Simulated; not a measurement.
The system is BaO2.

```
Ba O
1.0
    -1.90080    1.90080    3.38930
     1.90080   -1.90080    3.38930
     1.90080    1.90080   -3.38930
Ba O
1 2
Direct
  0.00000 0.00000 0.00000
  0.60930 0.60930 0.00000
  0.39070 0.39070 0.00000
```

Base run:

```yaml
Program: an electronic-structure code
Functional: LDA
Potentials_or_basis: built-in PAW
Cutoff: "420 eV (not typed: the program's choice for these potentials)"
k_mesh: 10 × 10 × 10
Occupations: gaussian, width 0.02 eV
Spin: no spin polarisation
```

Its results: band gap on the k mesh 2.05 eV, direct; pressure -5.2 GPa; largest force 0.576 eV/Å.

Task: The run is repeated on the same cell with these changes: functional from LDA to PBE; occupations from gaussian, width 0.02 eV to gaussian, width 0.1 eV. What comes out?

Result: Band gap on the k mesh 2.26 eV, direct; pressure 2.9 GPa; largest force 0.072 eV/Å.

Caveats: spin-orbit coupling is left out, which moves the levels of the heavy elements; the PAW data sets come from PBE, with cores solved anew for the run's functional, which leaves a small shift of forces and pressure (some runs).

A k mesh can miss the band edges.

Wall times with 3 atoms in the input: PBE single point, 2 s; LDA single point, 2.4 s. They ran on 2 threads of Arm Neoverse V2. The times give a sense of scale, and aren't a controlled comparison. The hosts were shared, so the times are rough. The program was a development build.
